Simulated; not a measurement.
## Strain response of Te₂W

Computed with DFT PBE+D3(BJ), scalar-relativistic, plane waves, PAW. Run with 420 eV cutoff, 9×9×2 k-mesh, Gaussian smearing of 0.02 eV, no spin polarisation.

Starting point, cell and atoms relaxed:

```
Te W
1.0
     3.50926    0.00000    0.00000
    -1.75463    3.03911    0.00000
     0.00000    0.00000   17.35036
Te W
2 1
Direct
  0.33333 0.66667 0.89485
  0.33333 0.66667 0.10515
  0.00000 0.00000 0.00000
```

Deformation: all cell vectors scaled alike, the atoms relaxed, all within the symmetry that the strain leaves. Energies are extrapolated to zero smearing. Gaps are Kohn–Sham gaps over the whole zone.

Spin-orbit coupling is left out, which matters for the bands and energies of heavy elements.

```
strain (%)  ΔE (meV/atom) a (Å) b (Å) c (Å) gap (eV)
      -3.0           23.2  3.404  3.404  16.830      1.13
      -2.0           10.0  3.439  3.439  17.003      1.17
      -1.0            2.4  3.474  3.474  17.177      1.21
      +0.0            0.0  3.509  3.509  17.350      1.20
      +1.0            2.4  3.544  3.544  17.524      1.09
      +2.0            9.4  3.579  3.579  17.697      0.99
      +3.0           20.8  3.615  3.615  17.871      0.89
```

(1) What stiffness (1/V) d²E/dε² at zero strain does a cubic fit over all points give?

(2) How fast does the gap move with strain on either side?

Results:

(1) A cubic fit gives (1/V) d²E/dε² = 127 GPa at zero strain (nine times the bulk modulus at fixed shape).

(2) -14 meV per percent on the compressed side and -113 meV per percent on the stretched side; it is indirect at -1.0 %, direct at zero and direct at +1.0 %.

This form isn't the usual stable structure of the compound.

Run times: 14 of the runs behind this (inputs of 3 atoms) took 13 to 95 s of wall time each (median 72 s), on one thread of Intel Xeon Platinum 8259CL (Skylake/Cascade Lake), where recorded. For example: PBE+D3(BJ) single point, 13 s; PBE+D3(BJ) relaxation (6 runs), 80 to 95 s each. Launch command of the longest: `dft run input.yaml --threads 1 --pin off --max-ram 1331MiB --backend cpu --events-out ev --progress --plain --runs-dir out`. Each time covers all that its run computed. Some hosts were shared with other jobs. The program was a development build.
